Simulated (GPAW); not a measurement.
# Au (Cmcm) in GPAW: equation of state with r2SCAN

Aim: the equation of state of Au with r2SCAN.

Program: GPAW 26.7.0. These are calculated values, not measurements. Logs are shortened: lines on timing, memory, paths and dates and some standing lists are left out, and cuts for length are marked. The log counts tension as positive stress, the text compression.

### Step 1. Starting point

The structure is orthorhombic, space group Cmcm (No. 63). The conventional cell has a = 2.823 Å, b = 5.112 Å, c = 4.893 Å, α = 90.00°, β = 90.00°, γ = 90.00°. Au (site symmetry m2m) has 12 Au at 2.82 to 2.97 Å as nearest neighbours.

This isn't the form of Au at room conditions, which is fcc.

### Step 2. Equation of state, r2SCAN

run.py reads:

```python
from ase import Atoms
from ase.eos import EquationOfState
from ase.io import Trajectory
from ase.units import GPa
from ase.parallel import parprint
from gpaw import GPAW, PW

atoms = Atoms(['Au', 'Au'],
              cell=[[1.411309965, -2.555933025, 0.0],
                    [1.411309965, 2.555933025, 0.0],
                    [0.0, 0.0, 4.89316961]],
              scaled_positions=[[0.33467203, 0.66532797, 0.25],
                                [0.66532797, 0.33467203, 0.75]],
              pbc=True)

traj = Trajectory('eos.traj', 'w')
volumes, energies = [], []
for x in [0.94, 0.96, 0.98, 1.0, 1.02, 1.04, 1.06]:
    a = atoms.copy()
    a.set_cell(atoms.cell * x**(1 / 3), scale_atoms=True)
    calc = GPAW(mode=PW(600),
                xc='MGGA_X_R2SCAN+MGGA_C_R2SCAN',
                kpts={'size': (9, 9, 5), 'gamma': True},
                occupations={'name': 'fermi-dirac', 'width': 0.05},
                nbands=23,
                convergence={'density': 1e-05, 'energy': 1e-05},
                maxiter=150,
                txt=f'eos-{x:.2f}.txt')
    a.calc = calc
    energies.append(a.get_potential_energy(force_consistent=True))
    volumes.append(a.get_volume())
    p = -a.get_stress()[:3].mean() / GPa
    calc.write(f'eos-{x:.2f}.gpw')
    traj.write(a)
    parprint(f'{x:.2f} {volumes[-1]:10.4f} A^3 {energies[-1]:14.6f} eV {p:9.3f} GPa', flush=True)

v0, e0, B = EquationOfState(volumes, energies, eos='birchmurnaghan').fit()
parprint(f'V0 = {v0:.4f} A^3, E0 = {e0:.6f} eV, B0 = {B / GPa:.2f} GPa')
```

Potentials or basis: GPAW PAW data sets (gpaw-data 1.2.1), pw.

Run with:

```bash
> OMP_NUM_THREADS=1 mpirun -n 4 gpaw python run.py
```

Log:

```text
__  _  _
 | _ |_)|_||  |
 |__||  | ||/\| - 26.7.0

Input parameters:
  mode=PW(ecut=600.0),
  convergence={'density': 1e-05, 'energy': 1e-05},
  kpts=MonkhorstPack(size=(9, 9, 5), gamma=True),
  maxiter=150,
  nbands=23,
  occupations=Occupations(name='fermi-dirac', width=0.05),
  xc=XC(name='MGGA_X_R2SCAN+MGGA_C_R2SCAN')

Diagonalizing LCAO Hamiltonian
Converting LCAO to pw mode

       Au

        Au

Atoms  # Å, Bohr magnetons
|   | symbol |        x |         y |        z |    initial magnetic moments |
|---|--------|----------|-----------|----------|-----------------------------|
| 0 |     Au | 1.392236 |  0.833712 | 1.206759 | ( 0.0000,  0.0000,  0.0000) |
| 1 |     Au | 1.392236 | -0.833712 | 3.620278 | ( 0.0000,  0.0000,  0.0000) |

Unit cell  # Å
| periodic |        x |         y |        z |  lengths |     angles |
|----------|----------|-----------|----------|----------|------------|
|      yes | 1.392236 | -2.521389 | 0.000000 | 2.880230 |  90.000000 |
|      yes | 1.392236 |  2.521389 | 0.000000 | 2.880230 |  90.000000 |
|      yes | 0.000000 |  0.000000 | 4.827038 | 4.827038 | 122.187660 |

Number of symmetries: 4
Symmetry operations  # r_c * U_cc + t_c -> r_c
|   | kind |            matrix            |
|---|------|------------------------------|
| 0 |  E   |  1, 0, 0,  0, 1, 0,  0, 0, 1 |
| 1 |  C2  |  0, 1, 0,  1, 0, 0,  0, 0,-1 |
| 2 |  σ   |  0,-1, 0, -1, 0, 0,  0, 0, 1 |
| 3 |  i   | -1, 0, 0,  0,-1, 0,  0, 0,-1 |

BZ-sampling:
  Number of BZ points: 405
  Number of IBZ points: 115

  Monkhorst-Pack size: [9, 9, 5]
  Monkhorst-Pack shift: [0, 0, 0]

K-points  # in reciprocal-cell coordinates
|     |                                coordinates |     weight |
|-----|--------------------------------------------|------------|
|   0 | (  0.00000000,   0.00000000,   0.00000000) | 0.00246914 |
|   1 | (  0.00000000,   0.00000000,   0.20000000) | 0.00493827 |
|   2 | (  0.00000000,   0.00000000,   0.40000000) | 0.00493827 |
|   3 | (  0.11111111,  -0.11111111,  -0.40000000) | 0.00493827 |
|   4 | (  0.11111111,  -0.11111111,  -0.20000000) | 0.00493827 |
|   5 | (  0.11111111,  -0.11111111,   0.00000000) | 0.00493827 |
|   6 | (  0.11111111,  -0.11111111,   0.20000000) | 0.00493827 |
|   7 | (  0.11111111,  -0.11111111,   0.40000000) | 0.00493827 |
|   8 | (  0.11111111,   0.00000000,  -0.40000000) | 0.00987654 |
|   9 | (  0.11111111,   0.00000000,  -0.20000000) | 0.00987654 |
| ... |                                            |            |
| 114 | (  0.44444444,   0.44444444,   0.40000000) | 0.00987654 |

Plane wave coefficients: 1143
Cutoff: 600.0 eV

Spin-components: 1 (collinear spins)
Bands:           23
Projectors:      12
Spin-degeneracy: 2
Datatype:        complex128

Parallelization:
  kpt:    4
  domain: 1
  band:   1

Density:
  Valence electrons: 22.0
  Components: 1
  Grid points: [18 18 28]
  Charge: 0.0  # |e|

Potential:
  Grid points: [18 18 28]

species:
  Au:
    name:    Gold
    Z:       79.0
    valence: 11
    core:    68
    charge:  0.0  # [|e|]
    compensation charges:
      type: gauss
      rc: 0.42  # [Å]
      lmax: 2
    cutoffs:
      filter: 2.33  # [Å]
      core: 2.81  # [Å]
    projectors
    | kind |    occ | energy [eV] | rcut [Å] |
    |------|--------|-------------|----------|
    |   6s |  1.000 |      -5.728 |    1.323 |
    |   6p |  0.000 |      -0.775 |    1.323 |
    |   5d | 10.000 |      -6.891 |    1.323 |
    |    s |        |      21.484 |    1.323 |
    |    p |        |      26.436 |    1.323 |
    |    d |        |      20.321 |    1.323 |

    Using partial waves for Au as LCAO basis

Reference energy: -1033196.542219  # eV

eigensolver:
  PPCG
  Converge bands: occupied
  niter=2

density mixing:
  MSR1-Mixer
  Pratt-step length: 0.05
  Maximum mixing coefficient: 0.75
  Old densities: 10
  SVD Regularization: 0.005
  Good broyden scale: 1.0
  Trust region scale: 1.0
  Backstep threshold: 4.0
  History deletion threshold: 6.0
  Fourier metric: weight=20.0, sigma=0.015

occupation numbers:
  Fermi-Dirac:
    width: 0.0500  # eV

poisson solver:
  ecut: 4800.0  # eV

xc functional:
  name: MGGA_X_R2SCAN+MGGA_C_R2SCAN with 2 nearest neighbor stencil

convergence criteria:
- Maximum integral of absolute [dens]ity change: 1e-05 electrons / valence electron
- Maximum [total energy] change in last 3 cyles: 1e-05 eV / valence electron
- Maximum integral of absolute [eigenst]ate change: 4e-08 eV^2 / valence electron
maximum number of iterations: 150

SCF iterations
|iter     | |      energy | eigst |  dens |
|---------|-|-------------|-------|-------|
|iter:   1| |  -40.605621 | -0.37 |       |
|iter:   2| |  -38.599062 | -1.32 | -1.14 |
|iter:   3| |  -38.530358 | -3.06 | -1.31 |
|iter:   4| |  -38.473063 | -2.83 | -1.44 |
|iter:   5| |  -38.468142 | -2.82 | -1.74 |
|iter:   6| |  -38.470964 | -3.62 | -2.33 |
|iter:   7| |  -38.471656 | -4.03 | -2.51 |
|iter:   8| |  -38.471545 | -5.26 | -2.92 |
|iter:   9| |  -38.471546c| -6.24 | -3.65 |
|iter:  10| |  -38.471546c| -6.48 | -3.97 |
|iter:  11| |  -38.471546c| -7.53c| -4.69 |
|iter:  12| |  -38.471546c| -8.42c| -5.60c|

Converged in 12 steps
Energy contributions relative to reference atoms: (reference = -1033196.542219)

Energy contributions:
  Kinetic:          22.352755
  Coulomb:         -22.121276
  Zero:              0.271893
  External:          0.000000
  Xc:              -38.974305
  Entropy:          -0.001229
  Spinorbit:         0.000000
  ----------------------------
  Free energy:     -38.472161
  Extrapolated:    -38.471546

dipole moment: (-0.000015, 0.000000, -0.000027)  # |e|*Ang

Fermi level: 9.863
Eigenvalues  # (at kpt = [0.000, 0.000, 0.000])
| band index |      eig [eV] | occ [0-2] |
|------------|---------------|-----------|
|          0 |        -0.223 |     2.000 |
|        ... |               |           |
|          4 |         5.073 |     2.000 |
|          5 |         5.335 |     2.000 |
|          6 |         5.610 |     2.000 |
|          7 |         6.001 |     2.000 |
|          8 |         6.199 |     2.000 |
|          9 |         7.428 |     2.000 |
|         10 |         7.523 |     2.000 |
|         11 |         8.804 |     2.000 |
|         12 |        12.606 |     0.000 |
|         13 |        26.250 |     0.000 |
|         14 |        27.320 |     0.000 |
|         15 |        28.722 |     0.000 |
|         16 |        29.519 |     0.000 |
|         17 |        30.566 |     0.000 |
|         18 |        32.714 |     0.000 |
|         19 |        32.849 |     0.000 |
|        ... |               |           |
|         22 |        34.352 |     0.000 |

No gap
No difference between direct/indirect transitions

Stress tensor  # eV/Ang^3
|         x |         y |         z |
|-----------|-----------|-----------|
| -0.091532 |  0.000000 |  0.000000 |
|  0.000000 | -0.043246 | -0.000000 |
|  0.000000 | -0.000000 | -0.043750 |

# Writing to eos-0.96.gpw (mode='')
```

It took 8.3 min on 4 MPI ranks of Intel Xeon at 2.70GHz, shared host; peak memory 0.71 GiB.

What came out:

```yaml
Equilibrium_volume: "17.87 Å³/atom (rough: see the caveat)"
Bulk_modulus_at_fixed_shape_and_positions: 154 GPa (rough)
```

Energy against volume, from the lowest point:
```tsv
volume (Å³/atom)	energy (meV/atom)
16.592	51.55
16.945	25.43
17.298	8.92
17.651	0.81
18.004	0.00
18.357	5.51
18.710	16.58
```

Caveat: with these Cu and Au data sets, volumes or pressures lay over 1.5 % or 2 GPa off other programs in two to four cells of ten; the cell was scaled at fixed shape and fractional positions, which overstates the stiffness of a crystal with free parameters, most of all of layers and chains; the PAW data sets were made with another functional, which shifts forces and pressure a little. Spin-orbit coupling is left out, which matters for the levels of Au.
